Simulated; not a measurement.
What does this script print? It uses the Python package of the program (0.2.0).

`robust_feni3.py`:
```python
# -*- coding: utf-8 -*-
'''Stop the SCF of FeNi3 from a callback once the residual is small.'''

import logging
import sys

import dft as az

logging.basicConfig(stream=sys.stdout, format='[%(levelname)s] %(message)s')
log = logging.getLogger('run')
log.setLevel(logging.INFO)


def main():
    cell = (
        az.Lattice.from_parameters(3.545, 3.545, 3.545, alpha=90.0, beta=90.0, gamma=90.0)
        .atom('Fe', [0.0, 0.0, 0.0], moment=3.5)
        .atom('Ni', [0.0, 0.5, 0.5], moment=-1.5)
        .atom('Ni', [0.5, 0.0, 0.5], moment=1.5)
        .atom('Ni', [0.5, 0.5, 0.0], moment=-1.5)
    )

    setup = cell.calculation()
    setup = setup.functional('PBE')
    setup = setup.pseudopotentials('paw').basis(550)
    setup = setup.kpoints(7)
    setup = setup.occupations(az.OccupationsMethod.METHFESSEL_PAXTON, width=0.1).spin('collinear')

    token = az.CancelToken()


    def watch(event):
        if event['event'] == 'scf_iter':
            row = event['data']
            log.info(f'iteration {row["iter"]:2d}  Harris-Foulkes {row["harris_foulkes_ev"]:.5f} eV  residual {row["dr2_ev"]:.2e} eV')
            if row['dr2_ev'] < 1e-2:
                token.cancel()


    try:
        setup.session().plan().execute(on_event=watch, cancel=token)
        log.info('finished before the stop was seen')
    except az.CancelledError:
        log.info('stopped by the token')


if __name__ == '__main__':
    main()
```

```console
$ python robust_feni3.py
[INFO] iteration  1  Harris-Foulkes -21999.48532 eV  residual 2.86e+00 eV
[INFO] iteration  2  Harris-Foulkes -21997.88298 eV  residual 5.15e-01 eV
[INFO] iteration  3  Harris-Foulkes -22001.35404 eV  residual 2.80e+00 eV
[INFO] iteration  4  Harris-Foulkes -22000.05253 eV  residual 3.78e-01 eV
[INFO] iteration  5  Harris-Foulkes -22000.02548 eV  residual 9.83e-02 eV
[INFO] iteration  6  Harris-Foulkes -22000.01711 eV  residual 1.58e-02 eV
[INFO] iteration  7  Harris-Foulkes -22000.02129 eV  residual 1.14e-02 eV
[INFO] iteration  8  Harris-Foulkes -22000.02016 eV  residual 2.36e-03 eV
[INFO] stopped by the token
```

Notes:
- Total energies depend on the potentials; only differences at equal settings carry meaning. A total without «per atom» is that of the cell as typed.
- The magnetic order follows from the starting moments and needn't be the lowest.
- The structure is a deposited one; some such entries were measured under pressure or heat, so a shift against it needn't be the functional's error alone.
- Timing: 16 s on 1 thread of Arm Neoverse V1 (shared host), peak memory 0.53 GiB.

(A comment or docstring line of the script was reworded after the run, the code is as it ran; lines on the test bed's own set-up are left out of the output.)
